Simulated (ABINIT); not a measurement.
The system is VSe2.

```
Se V
1.0
     3.35500    0.00000    0.00000
    -1.67750    2.90552    0.00000
     0.00000    0.00000    6.13400
Se V
2 1
Cartesian
  1.6775 0.9685 4.6005
  0.0000 1.9370 1.5335
  0.0000 0.0000 0.0000
```

Base run:

- Program: ABINIT 10.8.3 (patched build)
- Functional: PBE
- Potentials or basis: JTH PAW PBE v2.0
- Cutoff: 408 eV
- k mesh: 7 × 7 × 4
- Occupations: fermi-dirac, width 0.05 eV
- Spin: collinear spin, ferromagnetic start
- Starting moments: [0.0, 0.0, 2.0] μB

Its results: band gap on the k mesh none (metal or under the smearing width); pressure 3.0 GPa; net moment 0.64 μB per cell; site moments Se -0.04; V +0.64 μB; largest force 0.393 eV/Å.

Question: The run is repeated on the same cell with these changes: functional from PBE to PBEsol. What comes out?

Answer: Band gap on the k mesh none (metal or under the smearing width); pressure -1.3 GPa; net moment 0.60 μB per cell; site moments Se -0.03; V +0.59 μB; largest force 0.186 eV/Å.

PBEsol binds more tightly than PBE, so the same cell stands under less pressure.

Caveats: this functional lacks dispersion, which binds the layers, so the pressure and a relaxed spacing across them are unreliable; the PAW data sets were made with another functional, which shifts forces and pressure a little (some runs).

Wall times with 3 atoms in the input: PBE single point, 62 s; PBEsol single point, 82 s. They ran on one thread of Arm Neoverse V1. Launch command: `abinit run.abi > log 2>&1`. The times give a sense of scale, and aren't a controlled comparison. The hosts were shared, so the times are rough.
